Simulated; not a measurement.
The system is CaSe.

```
CELL_PARAMETERS angstrom
0.00000 2.95600 2.95600
2.95600 0.00000 2.95600
2.95600 2.95600 0.00000
ATOMIC_POSITIONS crystal
Se 0.50000 0.50000 0.50000
Ca 0.00000 0.00000 0.00000
```

Base run:

```yaml
Program: an electronic-structure code
Functional: LDA
Potentials_or_basis: all-electron LAPW, scalar-relativistic
Cutoff: 170 eV (chosen from the basis error)
Basis_error_allowed: 0.001 eV/atom
k_mesh: 8 × 8 × 8
Occupations: fermi-dirac, width 0.05 eV
Spin: no spin polarisation
```

Its results: band gap on the k mesh 1.87 eV, indirect (least direct gap 2.82 eV); pressure -3.1 GPa.

**Question.** The run is repeated on the same cell with these changes: functional from LDA to r2SCAN. What comes out?

**Answer.** Band gap on the k mesh 2.49 eV, indirect (least direct gap 3.44 eV); pressure 0.6 GPa.

r2SCAN gives the wider gap, since meta-GGAs in the generalised Kohn-Sham scheme recover part of the derivative discontinuity.

Wall-clock times with 2 atoms in the input: LDA band structure, 8.8 s; r2SCAN band structure, 12 s. They ran on one thread of Arm Neoverse V1. The times give a sense of scale, and aren't a controlled comparison. The hosts were shared, so the times are rough. The program was a development build.
